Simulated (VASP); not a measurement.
# CsSnBr3 in VASP: work function with PBE

Aim: the work function of CsSnBr3 with PBE.

Everything below comes from runs of VASP 6.6.1. Logs are shortened: lines on timing, memory, paths and dates and some standing lists are left out, and cuts for length are marked.

**1. The cell of the first run**

The cell holds a slab with vacuum, 10 atoms: a = 5.839 Å, b = 5.839 Å, c = 23.759 Å, α = 90.00°, β = 90.00°, γ = 90.00°.

**2. Work function, PBE (the (1 0 0) slab of CsSnBr3, cut from the database cell, not relaxed)**

File INCAR:

```
SYSTEM = CsSnBr3
PREC = Accurate ; ENCUT = 520
EDIFF = 1E-7 ; ISMEAR = 0
SIGMA = 0.05 ; LREAL = .False.
LASPH = .True. ; NELM = 100
ALGO = Normal ; ISIF = 2
LWAVE = .False. ; LCHARG = .True.
LDIPOL = .True. ; IDIPOL = 3
DIPOL = 0.5 0.5 0.488 ; GGA = PE
LELF = .True. ; LVHAR = .True.
LVACPOTAV = .True.
```

File KPOINTS:

```
regular mesh
0
Gamma
  5 5 1
  0 0 0
```

File POSCAR:

```
CsSnBr3
1.0
    5.8390056100      0.0000000000      0.0000000000
    0.0000000000      5.8390056100      0.0000000000
    0.0000000000      0.0000000000     23.7585084150
Sn Br Cs
2 6 2
Direct
    0.5000000000      0.5000000000      0.3156763829
    0.5000000000      0.5000000000      0.5614412057
    0.0000000000      0.5000000000      0.3156763829
    0.5000000000      0.0000000000      0.3156763829
    0.5000000000      0.5000000000      0.4385587943
    0.0000000000      0.5000000000      0.5614412057
    0.5000000000      0.0000000000      0.5614412057
    0.5000000000      0.5000000000      0.6843236171
    0.0000000000      0.0000000000      0.4385587943
    0.0000000000      0.0000000000      0.6843236171
```

Potentials or basis: VASP PAW PBE potentials, release 64 (Sn_d, Br, Cs_sv).

Launch:

```
$ cat potpaw_PBE.64/Sn_d/POTCAR potpaw_PBE.64/Br/POTCAR potpaw_PBE.64/Cs_sv/POTCAR > POTCAR
$ mpirun -np 1 vasp_std > vasp.out
```

OUTCAR:

```text
SYSTEM = CsSnBr3
   PREC = Accurate
   ENCUT = 520
   EDIFF = 1E-7
   ISMEAR = 0
   LREAL = .False.
   LASPH = .True.
   NELM = 100
   ISIF = 2
   GGA = PE

 ion  position               nearest neighbor table
   1  0.500  0.500  0.316-   3 2.92   4 2.92   4 2.92   3 2.92   5 2.92
   2  0.500  0.500  0.561-   6 2.92   7 2.92   7 2.92   6 2.92   5 2.92   8 2.92
   3  0.000  0.500  0.316-   1 2.92   1 2.92
   4  0.500  0.000  0.316-   1 2.92   1 2.92
   5  0.500  0.500  0.439-   1 2.92   2 2.92
   6  0.000  0.500  0.561-   2 2.92   2 2.92
   7  0.500  0.000  0.561-   2 2.92   2 2.92
   8  0.500  0.500  0.684-   2 2.92
   9  0.000  0.000  0.439-
  10  0.000  0.000  0.684-

  LATTYP: Found a simple tetragonal cell.
 ALAT       =     5.8390056100
 C/A-ratio  =     4.0689305683

  Lattice vectors:

 A1 = (   5.8390056100,   0.0000000000,   0.0000000000)
 A2 = (   0.0000000000,   5.8390056100,   0.0000000000)
 A3 = (   0.0000000000,   0.0000000000,  23.7585084150)

Analysis of symmetry for initial positions (statically):
=====================================================================
 Subroutine PRICEL returns:
 Original cell was already a primitive cell.

 Routine SETGRP: Setting up the symmetry group for a
 simple tetragonal supercell.

 Subroutine GETGRP returns: Found  8 space group operations
 (whereof  8 operations were pure point group operations)
 out of a pool of 16 trial point group operations.

The static configuration has the point symmetry C_4v.

Analysis of symmetry for dynamics (positions and initial velocities):
=====================================================================
 Subroutine PRICEL returns:
 Original cell was already a primitive cell.

 Routine SETGRP: Setting up the symmetry group for a
 simple tetragonal supercell.

 Subroutine GETGRP returns: Found  8 space group operations
 (whereof  8 operations were pure point group operations)
 out of a pool of 16 trial point group operations.

The dynamic configuration has the point symmetry C_4v.

 Subroutine INISYM returns: Found  8 space group operations
 (whereof  8 operations are pure point group operations),
 and found     1 'primitive' translations

----------------------------------------------------------------------------------------

                                     Primitive cell

  volume of cell :     810.0223

  direct lattice vectors                    reciprocal lattice vectors
     5.839005610  0.000000000  0.000000000     0.171262038  0.000000000  0.000000000
     0.000000000  5.839005610  0.000000000     0.000000000  0.171262038  0.000000000
     0.000000000  0.000000000 23.758508415     0.000000000  0.000000000  0.042090184

  length of vectors
     5.839005610  5.839005610 23.758508415     0.171262038  0.171262038  0.042090184

  position of ions in fractional coordinates (direct lattice)
     0.500000000  0.500000000  0.315676383
     0.500000000  0.500000000  0.561441206
     0.000000000  0.500000000  0.315676383
     0.500000000  0.000000000  0.315676383
     0.500000000  0.500000000  0.438558794
     0.000000000  0.500000000  0.561441206
     0.500000000  0.000000000  0.561441206
     0.500000000  0.500000000  0.684323617
     0.000000000  0.000000000  0.438558794
     0.000000000  0.000000000  0.684323617

  ion indices of the primitive-cell ions
   primitive index   ion index
                 1           1
                 2           2
                 3           3
                 4           4
                 5           5
                 6           6
                 7           7
                 8           8
                 9           9
                10          10

----------------------------------------------------------------------------------------

 KPOINTS: regular mesh

Automatic generation of k-mesh.
 Grid dimensions read from file:
 generate k-points for:    5    5    1

 Generating k-lattice:

  Cartesian coordinates                     Fractional coordinates (reciprocal lattice)
     0.034252408  0.000000000  0.000000000     0.200000000  0.000000000  0.000000000
     0.000000000  0.034252408  0.000000000     0.000000000  0.200000000  0.000000000
     0.000000000  0.000000000  0.042090184     0.000000000  0.000000000  1.000000000

  Length of vectors
     0.034252408  0.034252408  0.042090184

  Shift w.r.t. Gamma in fractional coordinates (k-lattice)
     0.000000000  0.000000000  0.000000000

 Subroutine IBZKPT returns following result:
 ===========================================

 Found      6 irreducible k-points:

 Following reciprocal coordinates:
            Coordinates               Weight
  0.000000  0.000000  0.000000      1.000000
  0.200000  0.000000  0.000000      4.000000
  0.400000  0.000000  0.000000      4.000000
  0.200000  0.200000  0.000000      4.000000
  0.400000  0.200000  0.000000      8.000000
  0.400000  0.400000  0.000000      4.000000
   k-points           NKPTS =      6   k-points in BZ     NKDIM =      6   number of bands    NBANDS=     52
   number of dos      NEDOS =    301   number of ions     NIONS =     10
   total plane-waves  NPLWV = 414720
   dimension x,y,z NGX =    48 NGY =   48 NGZ =  180
   dimension x,y,z NGXF=    96 NGYF=   96 NGZF=  360
   ions per type =               2   6   2
   NGX,Y,Z   is equivalent  to a cutoff of  13.67, 13.67, 12.60 a.u.
   NGXF,Y,Z  is equivalent  to a cutoff of  27.33, 27.33, 25.19 a.u.
 SYSTEM =  CsSnBr3
   PREC   = accura    normal or accurate (medium, high low for compatibility)
   ISTART =      0    job   : 0-new  1-cont  2-samecut
   ICHARG =      2    charge: 1-file 2-atom 10-const
   ISPIN  =      1    spin polarized calculation?
   LNONCOLLINEAR =      F non collinear calculations
   LSORBIT =      F    spin-orbit coupling
   LASPH  =      T    aspherical Exc in radial PAW
   ENCUT  =  520.0 eV  38.22 Ry    6.18 a.u.  10.86 10.86 44.18*2*pi/ulx,y,z
   NELM   =    100;   NELMIN=  2; NELMDL= -5     # of ELM steps
   EDIFF  = 0.1E-06   stopping-criterion for ELM
   LREAL  =      F    real-space projection
   EDIFFG = 0.1E-05   stopping-criterion for IOM
   NSW    =      0    number of steps for IOM
   IBRION =     -1    ionic relax: 0-MD 1-quasi-New 2-CG
   NFREE  =      0    steps in history (QN), initial steepest desc. (CG)
   ISIF   =      2    stress and relaxation
   ISYM   =      2    0-nonsym 1-usesym 2-fastsym
   POTIM  = 0.5000    time-step for ionic-motion
   TEBEG  =    0.0;   TEEND  =   0.0 temperature during run
   PSTRESS=    0.0 pullay stress
   NELECT =      88.0000    total number of electrons
   NUPDOWN=      -1.0000    fix difference up-down
   EMIN   =  10.00;   EMAX   =-10.00  energy-range for DOS
   EFERMI =   0.00;   METHOD = LEGACY
   ISMEAR =     0;   SIGMA  =   0.05  broadening in eV -4-tet -1-fermi 0-gaus
   EFERMI_NEDOS =   21; number of points for ismear=-14 and -15
   IALGO  =     38    algorithm
   IMIX   =      4    mixing-type and parameters
     AMIX     =   0.40;   BMIX     =  1.00
     AMIX_MAG =   1.60;   BMIX_MAG =  1.00
  volume/ion in A,a.u.               =      81.00       546.63
  Fermi-wavevector in a.u.,A,eV,Ry     =   0.781154  1.476167  8.302299  0.610202
  Thomas-Fermi vector in A             =   1.884613
   LORBIT       =      0    0 simple, 1 ext, 2 COOP (PROOUT), +10 PAW based schemes
   GGA     = PE    functional components
   LHFCALC =     F    Hartree Fock is set to
   AEXX    =    0.0000 exact exchange contribution
   IVDW    =     0    specifies the selected vdW correction
   LEPSILON=     F    determine dielectric tensor
   LRPA    =     F    only Hartree local field effects (RPA)
 non-spin polarized calculation
 Gauss-broadening in eV      SIGMA  =   0.05
  energy-cutoff  :      520.00
  volume of cell :      810.02
 maximum number of plane-waves:     21818
 NGX is ok and might be reduce to    48
   NGX = 21   NGY = 21   NGZ = 89

 number of electron      88.0000008 magnetization

 dipolmoment           0.000000      0.000000     -0.445997 electrons x Angstroem

 Free energy of the ion-electron system (eV)
  ---------------------------------------------------
  ext. energy  EPLUGINS =         0.00000000
  ---------------------------------------------------
  free energy    TOTEN  =       -31.10456157 eV

  energy without entropy =      -31.10456157  energy(sigma->0) =      -31.10456157

 E-fermi :  -1.4237     XC(G=0):  -4.1908

 val. band max:       -1.7221161079   @ k =   0.4000   0.4000   0.0000
 cond. band min:       0.1621737246   @ k =   0.4000   0.4000   0.0000
 fundamental gap:      1.8842898325
 Fermi energy:        -1.4236590909

 k-point     1 :       0.0000    0.0000    0.0000
  band No.  band energies     occupation
      1     -23.9261      2.00000
      2     -23.0376      2.00000
      3     -23.0326      2.00000
      4     -23.0105      2.00000
      5     -23.0101      2.00000
      6     -23.0101      2.00000
[... 44 lines left out ...]
     51       2.8027      0.00000
     52       3.0586      0.00000

 k-point     2 :       0.2000    0.0000    0.0000
  band No.  band energies     occupation
      1     -23.9258      2.00000
      2     -23.0363      2.00000
      3     -23.0318      2.00000
      4     -23.0105      2.00000
      5     -23.0102      2.00000
      6     -23.0101      2.00000
[... 44 lines left out ...]
     51       2.6444      0.00000
     52       2.8141      0.00000

 k-point     3 :       0.4000    0.0000    0.0000
  band No.  band energies     occupation
      1     -23.9253      2.00000
      2     -23.0350      2.00000
      3     -23.0297      2.00000
      4     -23.0107      2.00000
      5     -23.0103      2.00000
      6     -23.0101      2.00000
[... 44 lines left out ...]
     51       2.8268      0.00000
     52       3.0239      0.00000

 k-point     4 :       0.2000    0.2000    0.0000
  band No.  band energies     occupation
      1     -23.9255      2.00000
      2     -23.0345      2.00000
      3     -23.0315      2.00000
      4     -23.0106      2.00000
      5     -23.0102      2.00000
      6     -23.0102      2.00000
[... 44 lines left out ...]
     51       2.5221      0.00000
     52       2.7664      0.00000

 k-point     5 :       0.4000    0.2000    0.0000
  band No.  band energies     occupation
      1     -23.9250      2.00000
      2     -23.0329      2.00000
      3     -23.0297      2.00000
      4     -23.0107      2.00000
      5     -23.0103      2.00000
      6     -23.0102      2.00000
[... 44 lines left out ...]
     51       2.4225      0.00000
     52       2.7623      0.00000

 k-point     6 :       0.4000    0.4000    0.0000
  band No.  band energies     occupation
      1     -23.9245      2.00000
      2     -23.0298      2.00000
      3     -23.0294      2.00000
      4     -23.0109      2.00000
      5     -23.0103      2.00000
      6     -23.0103      2.00000
[... 44 lines left out ...]
     51       2.0101      0.00000
     52       2.3788      0.00000

------------------------ aborting loop because EDIFF is reached ----------------------------------------

  FORCE on cell =-STRESS in cart. coord.  units (eV):
  Direction    XX          YY          ZZ          XY          YZ          ZX
  --------------------------------------------------------------------------------------
  -------------------------------------------------------------------------------------
  Total       -0.2147377     -0.2147377     -0.7230181      0.0000000      0.0000000     -0.0000000
  in kB       -0.4247389     -0.4247389     -1.4300882      0.0000000      0.0000000     -0.0000000
  external PRESSURE =      -0.7598553 kB  Pullay stress =       0.0000000 kB

 VOLUME and BASIS-vectors are now :
 -----------------------------------------------------------------------------
  energy-cutoff  :      520.00
  volume of cell :      810.02
      direct lattice vectors                 reciprocal lattice vectors
     5.839005610  0.000000000  0.000000000     0.171262038  0.000000000  0.000000000
     0.000000000  5.839005610  0.000000000     0.000000000  0.171262038  0.000000000
     0.000000000  0.000000000 23.758508415     0.000000000  0.000000000  0.042090184

 POSITION                                       TOTAL-FORCE (eV/Angst)
 -----------------------------------------------------------------------------------
      2.91950      2.91950      7.50000        -0.000000     -0.000000      0.138580
      2.91950      2.91950     13.33901         0.000000     -0.000000      0.127610
      0.00000      2.91950      7.50000         0.000000     -0.000000      0.125651
      2.91950      0.00000      7.50000         0.000000     -0.000000      0.125651
      2.91950      2.91950     10.41950         0.000000      0.000000     -0.416034
      0.00000      2.91950     13.33901         0.000000      0.000000      0.097162
      2.91950      0.00000     13.33901         0.000000      0.000000      0.097162
      2.91950      2.91950     16.25851         0.000000      0.000000      0.323908
      0.00000      0.00000     10.41950         0.000000     -0.000000     -0.209705
      0.00000      0.00000     16.25851         0.000000     -0.000000     -0.409986
 -----------------------------------------------------------------------------------
    total drift:                                0.000000      0.000000      0.000439

  FREE ENERGIE OF THE ION-ELECTRON SYSTEM (eV)
  ---------------------------------------------------
  free  energy   TOTEN  =       -31.1045615705 eV

  energy  without entropy=      -31.1045615705  energy(sigma->0) =      -31.10456157

 vacuum level on the upper side and lower side of the slab         1.562         3.929
```

Run time: 13 min. Hardware: 1 thread of Intel Xeon Platinum 8375C at 2.90GHz (Ice Lake), shared host; peak memory 0.95 GiB.

What came out:

| Item | Value |
| --- | --- |
| Free energy | -31.1046 eV |
| Largest force | 0.416 eV/Å |
| Band gap on the k mesh | 1.88 eV, direct |
| Ionisation potential of the upper face | 3.28 eV |

Forces in eV/Å, atoms in the order of the input:
```
Sn   0.000  0.000  0.139
Sn   0.000  0.000  0.128
Br   0.000  0.000  0.126
Br   0.000  0.000  0.126
Br   0.000  0.000 -0.416
Br   0.000  0.000  0.097
Br   0.000  0.000  0.097
Br   0.000  0.000  0.324
Cs   0.000  0.000 -0.210
Cs   0.000  0.000 -0.410
```

Levels at points of the mesh, in eV from the valence-band top:
| k point | band 41 | band 42 | band 43 | band 44 | band 45 | band 46 | band 47 | band 48 |
| --- | --- | --- | --- | --- | --- | --- | --- | --- |
| (0.00, 0.00, 0.00) | -1.43 | -1.36 | -1.29 | -1.29 | 2.25 | 2.77 | 3.53 | 3.78 |

Caveat: spin-orbit coupling is left out, which moves the levels of the heavy elements.
